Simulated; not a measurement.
**SiO2: a faulty run and its cure**

Someone meant to compute SiO2 with PBE, plane waves and PAW and wrote this input.

```yaml
crystal:
  lattice:
    - [5.0605222284, 0.0, 0.0]
    - [-2.5302611142, 4.3825408062, 0.0]
    - [0.0, 0.0, 5.54135331]
  atoms:
    - { symbol: Si, position: [0.0, 0.5, 0.3333333333] }
    - { symbol: Si, position: [0.5, 0.5, 0.6666666667] }
    - { symbol: Si, position: [0.5, 0.0, 0.0] }
    - { symbol: O, position: [0.58278926, 0.79139463, 0.8333333333] }
    - { symbol: O, position: [0.79139463, 0.58278926, 0.5] }
    - { symbol: O, position: [0.79139463, 0.20860537, 0.1666666667] }
    - { symbol: O, position: [0.41721074, 0.20860537, 0.8333333333] }
    - { symbol: O, position: [0.20860537, 0.41721074, 0.5] }
    - { symbol: O, position: [0.20860537, 0.79139463, 0.1666666667] }
basis:
  ecutwfc: 420
kpoints:
  mp_grid: { grid: [6, 6, 4] }
hamiltonian:
  xc: pbe
scf:
  occupations: { method: fermi_dirac, width: 2.86 }
output:
  forces: true
  stress: true
  eigenvalues: true
```

Command:

```bash
dft run input.yaml --threads 2 --pin off --max-ram 5120MiB --backend cpu --events-out ev --progress --plain --runs-dir out
```

The program printed (HF is the Harris–Foulkes energy, dr2 the density residual in eV):

```text
band count auto-derived: 114 (N_el = 48.0; filled up to band 24; 33 by the electrons, moments and atoms)
Pseudopotential: Si, paw, valence charge 4, recommended cutoff 420 eV (normal)
Pseudopotential: O, paw, valence charge 6, recommended cutoff 420 eV (normal)
Crystal: 9 atoms, lattice volume = 122.896 Å³
Basis set: ecut = 420 eV, 2449 PW (Γ), exchange–correlation on 72×72×80 points (8 copies of the dense FFT grid, shifted against one another)
Bands: 114, of which v1, the nominal top of the filled ones, is band 24 counted from 1 (23 counted from 0)
Symmetry: 12 space group operations
Space group: P6422 (ITA 181), of the structure as read, at distance tolerance 5.0e-5 Å
k-points: 21 of 144 (time reversal used)
Initial density: superposition of atomic densities, corrected by the library's trained network
SCF iter   1: HF=-5341.254405 eV  Δρ=4.85e-2  dr2=3.13e0
SCF iter   2: HF=-5340.703490 eV  Δρ=1.80e-2  dr2=2.08e-1
SCF iter   3: HF=-5340.685214 eV  Δρ=5.32e-3  dr2=3.13e-2
SCF iter   4: HF=-5340.681058 eV  Δρ=1.14e-3  dr2=1.96e-3
SCF iter   5: HF=-5340.680908 eV  Δρ=1.72e-4  dr2=4.94e-5
SCF iter   6: HF=-5340.680880 eV  Δρ=2.27e-5  dr2=5.19e-7
SCF iter   7: F=-5340.680880 eV  HF=-5340.680880 eV  Δρ=3.20e-6  dr2=5.41e-9
SCF 1 converged in 7 iterations: F = -5340.680880 eV  dr2 = 5.41e-9
SCF converged after 7 iterations
Free energy (F): -5340.680880 eV
E sigma→0 (E₀):  -5312.458296 eV
Entropy (-TS):   -56.445169 eV (-6271.685 meV/atom)
Fermi energy:    5.252434 eV
--- Forces (eV/Å), atoms counted from 1 ---
  atom   1  Si     0.00000000     0.00000000     0.00000000
  atom   2  Si     0.00000000     0.00000000     0.00000000
  atom   3  Si    -0.00000000     0.00000000     0.00000000
  atom   4  O      1.39483953     0.80531098    -0.00000000
  atom   5  O      0.00000000     1.61062195    -0.00000000
  atom   6  O      1.39483953    -0.80531098     0.00000000
  atom   7  O     -1.39483953    -0.80531098     0.00000000
  atom   8  O      0.00000000    -1.61062195     0.00000000
  atom   9  O     -1.39483953     0.80531098    -0.00000000
--- Stress (GPa, compression-positive) ---
       40.295367       0.000000      -0.000000
        0.000000      40.295367       0.000000
        0.000000      -0.000000      40.328461
  P = ⅓ Tr σ = 40.3064 GPa (403.064 kbar)
```

Question: What is the cause?
A. Too few SCF iterations allowed
B. An unconverged density accepted at the iteration limit
C. A smearing wider than the gap allows
D. A cutoff meant in rydberg typed as eV
E. A charge on a gapped cell under fixed occupations

Answer: C. The width is not small against the gap, so it moves electrons across it. The cure is a narrow smearing or fixed occupations.

The change to the input:

```diff
 scf:
-  occupations: { method: fermi_dirac, width: 2.86 }
+  occupations: { method: gaussian, width: 0.02 }
```

The mended run converges, with a gap on the mesh of 5.72 eV, a largest force of 0.248 eV/Å. The faulty run's energy lay 1.08 eV per atom higher.

The mended run took 2.2 s on 2 threads of Intel(R) Xeon(R) 6975P-C (Granite Rapids), on a shared host, peak memory 0.41 GiB.

This form isn't the usual stable structure of the compound.